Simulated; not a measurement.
# LiAu: course of a relaxation

All numbers below come from an electronic-structure code, DFT PBE, scalar-relativistic, plane waves, PAW. Settings: 420 eV cutoff, 14×14×14 k-mesh, Gaussian smearing of 0.10 eV, no spin polarisation.

What was changed: relaxed at 8 GPa.

Spin–orbit coupling is left out, which can shift energies with elements as heavy as these.

Other phases may be more stable at this pressure.

Input:

```yaml
crystal:
  lattice:
    - [3.0043058715, 0.0, 0.0]
    - [0.0, 3.0043058715, 0.0]
    - [0.0, 0.0, 3.0043058715]
  atoms:
    - { symbol: Li, position: [0.0, 0.0, 0.0] }
    - { symbol: Au, position: [0.5, 0.5, 0.5] }
basis:
  ecutwfc: 420
kpoints:
  mp_grid: { grid: [14, 14, 14] }
hamiltonian:
  xc: pbe
scf:
  occupations: { method: gaussian, width: 0.1 }
output:
  forces: true
  stress: true
  eigenvalues: true
relax:
  adjacent_minimum: "off"
  f_tol: 0.008
  max_steps: 50
  cell: { stress_tol: 0.08, p_target: 8.0 }
```

F is the free energy. Steps run on the plane waves of an earlier cell, but the last one, and at times one on the way, on a freshly chosen basis, so a repeated geometry can differ a little in energy. The relaxation lowers the enthalpy F + PV at the target pressure, so F itself can rise.

Steps:

| step | F − F(1) (eV) | largest force component (eV/Å) | V (Å³/atom) | P (GPa) |
| --- | --- | --- | --- | --- |
| 1 | 0.0000 | 0.000 | 13.558 | 8.80 |
| 2 | -0.0159 | 0.000 | 13.714 | 7.70 |
| 3 | -0.0117 | 0.000 | 13.671 | 7.99 |
| 4 | -0.0118 | 0.000 | 13.671 | 7.99 |

Relaxed structure:

```xyz
2
Lattice="3.0126 0.0000 0.0000 0.0000 3.0126 0.0000 0.0000 0.0000 3.0126" Properties=species:S:1:pos:R:3 pbc="T T T"
Li    0.0000    0.0000    0.0000
Au    1.5063    1.5063    1.5063
```

The structure is cubic, space group Pm-3m (No. 221). The conventional cell has a = 3.013 Å, b = 3.013 Å, c = 3.013 Å, α = 90.00°, β = 90.00°, γ = 90.00°. Li (site symmetry m-3m) is surrounded by 8 Au at 2.61 Å. Around Au (site symmetry m-3m) lie 8 Li at 2.61 Å.

The run converged. The run took roughly 8 core-seconds.